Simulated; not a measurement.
Set up this calculation, as the native input.

| Property | Result |
| --- | --- |
| Task | projected density of states |
| Functional | RPBE |
| Potentials or basis | built-in PAW earlier set |
| Cutoff | 590 eV (not typed: the program's choice for these potentials) |
| k mesh | 8 × 8 × 4 |
| Occupations | fermi-dirac, width 0.01 eV |
| Spin | no spin polarisation |

Ac2O3:

```xyz
5
Lattice="4.0800 0.0000 0.0000 -2.0400 3.5334 0.0000 0.0000 0.0000 6.3000" Properties=species:S:1:pos:R:3 pbc="T T T"
Ac    2.0400    1.1778    4.8195
Ac    0.0000    2.3556    1.4805
O     2.0400    1.1778    2.3310
O     0.0000    2.3556    3.9690
O     0.0000    0.0000    0.0000
```

These files were run (other wordings do the same):

input.yaml

```yaml
crystal:
  lattice: { a: 4.08, b: 4.08, c: 6.3, alpha: 90.0, beta: 90.0, gamma: 120.0 }
  space_group: 164
  reduce_to_primitive: true
  atoms:
    - { symbol: Ac, wyckoff: "2d", position: [0.6666666667, 0.3333333333, 0.765] }
    - { symbol: O, wyckoff: "2d", position: [0.6666666667, 0.3333333333, 0.37] }
    - { symbol: O, wyckoff: "1a", position: [0.0, 0.0, 0.0] }
hamiltonian:
  xc: rpbe
  pseudopotentials: { kind: paw }
kpoints:
  mp_grid: { grid: [8, 8, 4] }
scf:
  occupations: { method: fermi_dirac, width: 0.01 }
  n_extra_bands: 12
output:
  forces: true
  stress: true
  eigenvalues: true
  dos: { projected: true, de: 0.05, nscf_kmesh: { grid: [12, 12, 6] } }
  write_density: true
  write_potential: true
  elf: true
  volumetric_format: npy
```

Potentials or basis: built-in PAW earlier set.

Run with:

```console
$ dft run input.yaml --threads 2 --pin off --max-ram 5120MiB --backend cpu --events-out ev --progress --plain --runs-dir out
```

Results of the run:

```yaml
Pressure: 3.2 GPa
Largest_force: 1.626 eV/Å
Band_gap_on_the_k_mesh: 3.52 eV, indirect (least direct gap 3.88 eV)
```

Caveat: spin-orbit coupling is left out, which moves the levels of the heavy elements; the PAW data sets come from PBE, with cores solved anew for the run's functional, which leaves a small shift of forces and pressure; forces of over 1 eV/Å show positions far from the minimum, so gaps and moduli don't describe the material at rest.

Run time: 26 s on 2 threads of Arm Neoverse V2, with other jobs on the host, peak memory 0.76 GiB.
